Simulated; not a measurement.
## Calculated gradients around a point defect for MgF2 with Cl replacing F

Defect: Cl replacing F, neutral cell, 36 atoms; a supercell of MgF2 (space group Pnnm) built from a computed structure from the Materials Project (it need not be an observed phase), with the ions relaxed around the defect (PBE).

```cif
data_Mg12ClF23
_symmetry_space_group_name_H-M 'Pm'
_symmetry_Int_Tables_number 6
_cell_length_a 6.6322
_cell_length_b 9.2770
_cell_length_c 6.6322
_cell_angle_alpha 90.000
_cell_angle_beta 91.112
_cell_angle_gamma 90.000
loop_
_atom_site_label
_atom_site_type_symbol
_atom_site_symmetry_multiplicity
_atom_site_Wyckoff_symbol
_atom_site_fract_x
_atom_site_fract_y
_atom_site_fract_z
Mg1 Mg 1 a 0.4905 0.0000 0.0417
Mg2 Mg 2 c 0.4992 0.3346 0.9936
Mg4 Mg 1 a 0.9984 0.0000 0.4996
Mg5 Mg 2 c 0.0004 0.3349 0.4957
Mg7 Mg 2 c 0.9968 0.8322 0.0044
Mg9 Mg 1 b 0.9997 0.5000 0.9920
Mg10 Mg 2 c 0.4979 0.8178 0.4784
Mg12 Mg 1 b 0.4997 0.5000 0.5021
Cl Cl 1 a 0.5494 0.0000 0.7133
F14 F 2 c 0.5065 0.3346 0.6921
F16 F 1 a 0.0082 0.0000 0.1968
F17 F 2 c 0.0094 0.3391 0.1933
F19 F 1 a 0.4809 0.0000 0.3192
F20 F 2 c 0.4886 0.3449 0.2957
F22 F 1 a 0.0008 0.0000 0.8044
F23 F 2 c 0.9903 0.3295 0.8004
F25 F 2 c 0.6955 0.8283 0.0374
F27 F 1 b 0.6964 0.5000 0.9956
F28 F 2 c 0.1960 0.8303 0.4997
F30 F 1 b 0.1964 0.5000 0.5105
F31 F 2 c 0.3010 0.8301 0.0108
F33 F 1 b 0.3022 0.5000 0.9796
F34 F 2 c 0.8057 0.8272 0.4737
F36 F 1 b 0.8027 0.5000 0.4949
```

One atom of each set is listed; the run and its k-mesh use a cell of 36 atoms with edges of 6.63, 6.63, 9.28 Å.

The numbers come from a DFT calculation (PBE, plane waves and PAW, scalar-relativistic, 420 eV cutoff, Γ-centred 3×3×2 k-points, Fermi–Dirac smearing 0.01 eV).

Conventions: |V_zz| ≥ |V_yy| ≥ |V_xx|, η = (V_xx − V_yy)/V_zz, C_Q = eQV_zz/h.

Moments used: Q(35Cl) = -81.12 mb; Q(25Mg) = 199.4 mb. A dash for C_Q marks nuclei without such a moment.

The last gradient column comes from a run on the pure host: its own cell of 6 atoms at the same lattice, PBE, 7×7×11 k-points, ions relaxed with PBE. Small differences can come from the two k-meshes.

Task: List the sites by distance from the defect with their parameters.

Result: The run is not spin-polarised.

```
site  atoms alike  distance (Å)  V_zz (10²¹ V/m²)     η  C_Q (MHz)  V_zz (η) in the pure host
  Cl            1          0.00             -4.72  0.14       9.25             F -5.13 (0.36)
 Mg1            1          2.22             -2.28  0.52      -11.0                0.68 (0.41)
Mg10            2          2.32             -0.93  0.50      -4.48                0.68 (0.41)
 F19            1          2.64             -4.49  0.67          –               -5.13 (0.36)
 F25            2          2.83             -5.42  0.38          –               -5.13 (0.36)
 F34            2          2.84             -5.33  0.39          –               -5.13 (0.36)
 F31            2          3.04             -5.08  0.31          –               -5.13 (0.36)
 F22            1          3.04             -5.57  0.37          –               -5.13 (0.36)
 F14            2          3.12             -4.95  0.71          –               -5.13 (0.36)
 F17            2          5.38             -5.16  0.39          –               -5.13 (0.36)
 Mg9            1          5.80              0.62  0.62       2.97                0.68 (0.41)
```

The nearest sites are listed, then the nearest (where missing) and the farthest of each element: 11 of 24 sites, with |V_zz| up to 5.21 on the others.

Against the pure host, among the host's own atoms, the gradient tensor moves most on F19 at 2.64 Å, by 2.75 along its most changed direction (V_zz from -5.13 to -4.49); on Mg9, the farthest listed (5.80 Å), it moves by 0.10. On Mg1 and Mg10 the largest value lies along another axis than in the host, so the two V_zz can't be compared directly.

The impurity has 3 Mg at 2.22–2.32 Å; also 1 Mg at 3.32 Å.

The defect repeats with the cell of 36 atoms, so it feels its images. F17 and Mg9 lie about as near to a second image as to the first, so V_zz and η there (zeros too) aren't those beside a lone defect. The relaxation keeps the site symmetry m of the start, so the impurity can move only within its mirror plane; a start off the site could end lower.

The relaxation (7 steps) took 8.8 min of wall time (8.8 min of CPU time) and 1.2 GiB at its peak, on 1 thread of Arm Neoverse V2 (aarch64; 60 cores open to the job, memory cap 3.0 GiB, no GPU), a shared host with a load of 0.9 a core.
